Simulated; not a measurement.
**MnSe: frozen-core PAW against all-electron methods**

```
Mn Se
1.0
     0.00000    2.72400    2.72400
     2.72400    0.00000    2.72400
     2.72400    2.72400    0.00000
Mn Se
1 1
Direct
  0.00000 0.00000 0.00000
  0.50000 0.50000 0.50000
```

Atoms are numbered in the order listed.

The cell is COD entry 9008676, as deposited and not checked against the literature; nothing was relaxed. It is an old determination, and later ones may differ.

The magnetic state is the one reached from the start moments; no search over orders was made, so it needn't be the ground state.

Methods: DFT, PBE, PAW with the program's default frozen-core files, scalar-relativistic; DFT, PBE, all-electron LAPW, scalar-relativistic.

For PAW: a Γ-centred 13×13×13 k mesh, Fermi–Dirac smearing of 0.05 eV, cutoff 420 eV, spin-polarised from start moments Mn1 4 μB. LAPW targets a basis error of 0.5 meV/atom. The runs share mesh, smearing and spin set-up. Plane-wave (PAW) pressures include the program's estimate of the Pulay term.

Stress and pressure are positive in compression.

Levels count from the Fermi level.

PAW results:

```
                              quantity     PAW
                        pressure (GPa)   -1.56
               moment of the cell (μB)   4.725
highest filled spin-up level at K (eV)  -1.470
  lowest empty spin-up level at K (eV)   1.945
highest filled spin-up level at Γ (eV)  -1.482
  lowest empty spin-up level at Γ (eV)   0.999
highest filled spin-up level at W (eV)  -2.293
  lowest empty spin-up level at W (eV)   3.772
```

Question: What does all-electron LAPW give for the same quantities?

Answer: 
```tsv
quantity	LAPW
pressure (GPa)	-1.54
moment of the cell (μB)	4.726
highest filled spin-up level at K (eV)	-1.471
lowest empty spin-up level at K (eV)	1.945
highest filled spin-up level at Γ (eV)	-1.483
lowest empty spin-up level at Γ (eV)	0.999
highest filled spin-up level at W (eV)	-2.295
lowest empty spin-up level at W (eV)	3.772
```

Cost: of two timed runs behind this (inputs of 2 atoms), the shorter took 26 s of wall time and the longer 61 s, on one thread (processor not recorded). The program was a development build.
